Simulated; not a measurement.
InCl (Cmcm) from a database of computed structures, relaxed with r2SCAN+rVV10 in a plane-wave code. It is orthorhombic, Cmcm (No. 63); conventional cell a = 4.196 Å, b = 12.124 Å, c = 4.428 Å, 28.16 Å³ an atom. In has 5 Cl at 2.81–3.12 Å; Cl has 5 In at 2.81–3.12 Å.

The axes x, y and z are those of this cell:
```
In Cl
1.0
     2.09779   -6.06216    0.00000
     2.09779    6.06216    0.00000
     0.00000    0.00000    4.42834
In Cl
2 2
Direct
  0.39243 0.60757 0.25789
  0.60757 0.39243 0.75789
  0.16042 0.83958 0.25811
  0.83958 0.16042 0.75811
```

Unstrained: The PBE gap is indirect, 1.026 eV (Γ–Σ₀ (0.93 of the way from Γ) to k = (-1/2, -1/2, 0.336)), below the direct gap of 1.178 eV at Γ–Σ₀ (0.80 of the way from Γ). The lowest empty level at Γ–Σ₀ (0.80 of the way from Γ) lies only 31 meV higher, so the place of the conduction bottom isn't settled. The r2SCAN gap is indirect, 1.198 eV (Γ–Σ₀ (0.93 of the way from Γ) to Γ–Σ₀ (0.80 of the way from Γ)), below the direct gap of 1.323 eV at Γ–Σ₀ (0.80 of the way from Γ). The lowest empty level at k = (-1/2, -1/2, 0.336) lies only 12 meV higher, so the place of the conduction bottom isn't settled. HSE06 gives an indirect gap of 1.436 eV, from Γ–Σ₀ (0.93 of the way from Γ) to k = (-1/2, -1/2, 0.336); the least direct gap is 1.598 eV at Γ–Σ₀ (0.80 of the way from Γ). The lowest empty level at Γ–Σ₀ (0.80 of the way from Γ) lies only 37 meV higher, so the place of the conduction bottom isn't settled. Meshes: PBE 6×6×6, r2SCAN 6×6×6, HSE06 4×4×4. Strains are changes of length per length, and xy shears are angles. After each strain the atoms were relaxed again with r2SCAN+rVV10 within the symmetry that the strain leaves, so tilts or polar shifts that break it weren't tested; points keep the names that they have in the unstrained zone. The values are computed, spin-unpolarised, and not measurements.

Task: Estimate what uniaxial -2.47 % along x, other directions held does to the gap.

Result: PBE: the gap goes from 1.026 to 0.876 eV (-0.150 eV); the edges go from Γ–Σ₀ (0.93) → (-1/2, -1/2, 0.336) to Γ–Σ₀ (0.93) → Γ–Σ₀ (0.75). r2SCAN: the gap goes from 1.198 to 1.006 eV (-0.192 eV); the edges go from Γ–Σ₀ (0.93) → Γ–Σ₀ (0.80) to Γ–Σ₀ (0.93) → Γ–Σ₀ (0.75). HSE06: the gap goes from 1.436 to 1.266 eV (-0.170 eV); the edges go from Γ–Σ₀ (0.93) → (-1/2, -1/2, 0.336) to Γ–Σ₀ (0.93) → Γ–Σ₀ (0.75).

Task: Apply xy shear, engineering strain (angle) -1.33 %. How far does the gap move, against the unstrained cell?

Result: PBE: the gap goes from 1.026 to 1.022 eV (-0.004 eV); the edges go from Γ–Σ₀ (0.93) → (-1/2, -1/2, 0.336) to (-0.216, -0.305, 0) → (-1/2, -1/2, 0.336). r2SCAN: the gap goes from 1.198 to 1.194 eV (-0.004 eV); the edges go from Γ–Σ₀ (0.93) → Γ–Σ₀ (0.80) to (-0.216, -0.305, 0) → Γ–Σ₀ (0.80). HSE06: the gap goes from 1.436 to 1.431 eV (-0.005 eV); the edges go from Γ–Σ₀ (0.93) → (-1/2, -1/2, 0.336) to (-0.216, -0.305, 0) → (-1/2, -1/2, 0.336).

Task: Estimate what epitaxial -5.69 % in the xy plane, free normal strain +6.69 % does to the gap.

Result: PBE: the gap goes from 1.026 to 0.759 eV (-0.267 eV); the edges go from Γ–Σ₀ (0.93) → (-1/2, -1/2, 0.336) to Γ–Σ₀ (0.96) → Γ–Σ₀ (0.76). r2SCAN: the gap goes from 1.198 to 0.882 eV (-0.316 eV); the edges go from Γ–Σ₀ (0.93) → Γ–Σ₀ (0.80) to Γ–Σ₀ (0.96) → Γ–Σ₀ (0.76). HSE06: the gap goes from 1.436 to 1.120 eV (-0.316 eV); the edges go from Γ–Σ₀ (0.93) → (-1/2, -1/2, 0.336) to Γ–Σ₀ (0.96) → Γ–Σ₀ (0.76).

Task: Estimate what isotropic +0.32 % on every length does to the gap.

Result: PBE: the gap goes from 1.026 to 1.076 eV (+0.050 eV); the edges go from Γ–Σ₀ (0.93) → (-1/2, -1/2, 0.336) to Γ–Σ₀ (0.93) → (-1/2, -1/2, 0.339). r2SCAN: the gap goes from 1.198 to 1.250 eV (+0.052 eV). HSE06: the gap goes from 1.436 to 1.495 eV (+0.059 eV); the edges go from Γ–Σ₀ (0.93) → (-1/2, -1/2, 0.336) to Γ–Σ₀ (0.93) → (-1/2, -1/2, 0.339).

Spin-orbit coupling is left out, which matters wherever the heavy atoms make up the band edges.

Where an edge lies off the special points, it is a point of the mesh or the k point where a search put PBE's edge or least direct gap, reused for the other functionals, whose own edges may lie a little apart.

Coordinates of k points refer to the reciprocal vectors of the primitive cell of the runs.

The meshes of the hybrids are coarse, so their gaps aren't converged to the digits shown.

Wall-clock times with 4 atoms in the input: PBE single point (5 runs), 4.6 to 8.1 s each; r2SCAN single point (5 runs), 9.3 to 15 s each; HSE06 single point (5 runs), 89 s to 2.1 min each. They ran on 4 threads of Arm Neoverse V1. Launch command: `dft run input.yaml --threads 4 --pin off --max-ram 4608MiB --backend cpu --events-out ev --progress --plain --runs-dir out`. Each time covers all that its run computed. The hosts were shared, so the times are rough. The program was a development build.
